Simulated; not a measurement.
# NiPt under changes of volume

One of the cells (13.139 Å³/atom); the others are scaled copies at fixed shape and fractional positions:

```
CELL_PARAMETERS angstrom
2.70994 0.00000 0.00000
0.00000 2.70994 0.00000
0.00000 0.00000 3.57832
ATOMIC_POSITIONS crystal
Pt 0.00000 0.00000 0.00000
Ni 0.50000 0.50000 0.50000
```

The cell comes from a database or a generator and needn't be the stable form of this composition.

```yaml
Program: an electronic-structure code
Functional: PBEsol
Potentials_or_basis: all-electron LAPW, scalar-relativistic
Cutoff: 313 eV (chosen from the basis error)
Basis_error_allowed: 0.0005 eV/atom
k_mesh: 10 × 10 × 8
Occupations: fermi-dirac, width 0.05 eV
Spin: collinear spin, ferromagnetic start
Starting_moments: "[0.0, 1.0] μB"
```

```tsv
volume (Å³/atom)	energy over the lowest point (meV/atom)	pressure (GPa)	moment (μB per cell)
12.351	16.41	10.8	0.97
12.614	3.46	4.8	1.04
12.876	0.00	-0.6	1.07
13.139	4.99	-5.4	1.10
13.402	?	?	?
13.665	36.52	-13.4	1.14
13.928	61.36	-16.6	1.15
```

Q: What does the run at 13.402 Å³/atom give?

A: Energy over the lowest point 17.46 meV/atom; pressure -9.6 GPa; moment 1.12 μB per cell.

Worked out: A Birch-Murnaghan fit of order 3 (a polynomial in V^(-2/3)) to the other rows has its minimum at 12.85 Å³/atom with B0 = V·E''(V) = 255 GPa and B' = 5.1 at fixed shape and positions, which overstates the stiffness. It gives 17.46 meV/atom at 13.402 Å³/atom, against the run's 17.46, and -dE/dV = -9.7 GPa, against -9.6. A parabola through the other rows of the moment, of slope 0.0727 μB per Å³/atom there, gives 1.13 μB, against the run's 1.12.

Energies are extrapolated to zero smearing.

Timing: 7 timed runs behind this (PBEsol single point; inputs of 2 atoms) needed 61 to 75 s of wall time each (median 68 s), on 2 threads of Arm Neoverse V2. Launch command: `dft run input.yaml --threads 2 --pin off --max-ram 6144MiB --backend cpu --events-out ev --progress --plain --runs-dir out`. The hosts were shared with other jobs. The program was a development build.
